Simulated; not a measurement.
## 6 guesses for GaN and where they end

All numbers below come from DFT PBE, scalar-relativistic, plane waves, PAW. All cells share a 420 eV cutoff and Γ-centred k meshes spaced at most about 0.3 Å⁻¹ (2π included). No spin polarisation in the final relaxations.

Each guess was relaxed in cell and atoms at zero pressure, within the symmetry of its start. All energies are static (0 K, no zero-point motion). Coordination counts N atoms around Ga (those within 1.25 times the shortest such distance or 1.15 times the sum of covalent radii).

| guess | made from | start group | V start (Å³/atom) | end group | V end (Å³/atom) | coordination at the end | gap on mesh (eV) | E over the lowest end (meV/atom) |
| --- | --- | --- | --- | --- | --- | --- | --- | --- |
| 1 | a Materials Project cell | F-43m | 11.4 | F-43m (zinc blende) | 11.8 | Ga 4 | 1.54 | 5 |
| 2 | a cell as deposited in COD | P6_3mc | 11.3 | P6_3mc (wurtzite) | 11.8 | Ga 4 | 1.71 | 0 |
| 3 | a cell as deposited in COD | Fm-3m | 7.9 | Fm-3m (rock salt) | 9.7 | Ga 6 | 0.42 | 478 |
| 4 | random cell | P6mm | 14.5 | P6/mmm | 39.1 | Ga 2 | 1.13 | 1366 |
| 5 | PbSe type | Cmcm | 14.3 | Cmcm | 13.2 | Ga 5 | 0.69 | 664 |
| 6 | random cell | P4/nmm | 13.8 | ? | ? | ? | ? | ? |

Guess 6 as it starts:

```
CELL_PARAMETERS angstrom
4.06457 0.00000 0.00000
0.00000 4.06457 0.00000
0.00000 0.00000 3.35253
ATOMIC_POSITIONS crystal
Ga 0.00000 0.00000 0.50000
Ga 0.50000 0.50000 0.50000
N 0.50000 0.00000 0.65359
N 0.00000 0.50000 0.34641
```

Question: Predict the end of this guess and its energy over the lowest end.

Answer: It ends in the anti-litharge type, space group P4/nmm (No. 129), with a = 3.760 Å, c = 3.819 Å, 13.5 Å³/atom and a gap of 0.85 eV; its coordination is Ga 4. It lies 0.74 eV/atom over the lowest end, above guess 5 and below guess 4. Counting N atoms around Ga, this end and the lowest (guess 2) both have Ga 4.

```cif
data_structure
_symmetry_space_group_name_H-M 'P 1'
_symmetry_Int_Tables_number 1
_cell_length_a 3.7596
_cell_length_b 3.7596
_cell_length_c 3.8190
_cell_angle_alpha 90.000
_cell_angle_beta 90.000
_cell_angle_gamma 90.000
_cell_volume 53.98
loop_
_atom_site_label
_atom_site_type_symbol
_atom_site_fract_x
_atom_site_fract_y
_atom_site_fract_z
_atom_site_occupancy
Ga1 Ga 0.00000 0.00000 0.50000 1
Ga2 Ga 0.50000 0.50000 0.50000 1
N1 N 0.50000 0.00000 0.67861 1
N2 N 0.00000 0.50000 0.32139 1
```

The zero of energy is the elements' standard structures at the same level (N₂ as a molecule); no fitted shifts are applied.

Question: Is the lowest end bound against the elements?

Answer: Yes: its formation energy is −0.443 eV/atom. A negative formation energy is needed for stability but isn't enough: competing phases decide.

Weakly bound directions are ill-defined at this level, which has no dispersion term (Cmcm, P4/nmm, P6/mmm), and this can change margins and order among such cells. Kohn–Sham gaps at this level usually fall short of measured ones. With atoms moved at random, P6_3mc and F-43m came back. Other cells relaxed within their symmetry can be saddle points. Some structure types and database cells were kept out of the candidates from the start, so a known form may be missing.

Run times: 6 of the runs behind this (PBE cell relaxation; inputs of 2 to 4 atoms) took 4.9 s to 2.8 min of wall time each (median 17 s), on one thread of Intel Xeon Platinum 8259CL (Skylake/Cascade Lake). Launch command: `dft run input.yaml --threads 1 --pin off --max-ram 2560MiB --backend cpu --events-out ev --progress --plain --runs-dir out`. The hosts were shared, and the program was a development build.
